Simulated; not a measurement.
GeS₂ (P4_2/nmc) from a database of computed structures, relaxed with r2SCAN+rVV10, was run under altered settings. All numbers are computed, without spin polarisation but where a row says otherwise.

```
CELL_PARAMETERS angstrom
3.47798 0.00000 0.00000
0.00000 3.47798 0.00000
0.00000 0.00000 10.98472
ATOMIC_POSITIONS crystal
Ge 0.00000 0.00000 0.50000
Ge 0.50000 0.50000 0.00000
S 0.00000 0.50000 0.87192
S 0.00000 0.50000 0.37192
S 0.50000 0.00000 0.62808
S 0.50000 0.00000 0.12808
```

The base run's other keys:
```yaml
kpoints:
  mp_grid: { grid: [4, 4, 2] }
hamiltonian:
  xc: hse06
scf:
  occupations: { method: fixed }
  n_extra_bands: 5
```

It takes 16 iterations with 2561 plane waves at 420 eV and 12 k points, and leaves a mean stress of +0.93 GPa. The gap over this mesh is 2.317 eV. It ran on 4 threads of Arm Neoverse N1 (shared host).

Outcomes, with energy and stress as changes against the base:
```tsv
setting	outcome	ΔF (meV/atom)	Δ mean stress (GPa)	gap on the mesh (eV)	iterations	wall time
hamiltonian.xc: cam_b3lyp	converged	–	+0.3	5.167	19	41 s
scf.occupations: fermi_dirac 0.2	converged	-0.1	0.0	2.316	21	33 s
```
A dash marks a value that wasn't obtained or can't be compared. Stress is positive in compression. The base took 31 s. The base's mesh is coarse for a hybrid, so its own values aren't converged.

- hamiltonian.xc: cam_b3lyp. The mean stress moves by +0.3 GPa and the gap on the mesh by +2.850 eV (to 5.167). It's another functional on the same cell, so totals aren't comparable.

Within 1 meV an atom, 0.1 GPa and 0.005 eV of the base stay: scf.occupations: fermi_dirac 0.2.

The runs are scalar-relativistic, without spin-orbit coupling.

The stress of a hybrid is loosely converged in these runs.

The meshes of the hybrids are coarse, so their gaps aren't converged to the digits shown.
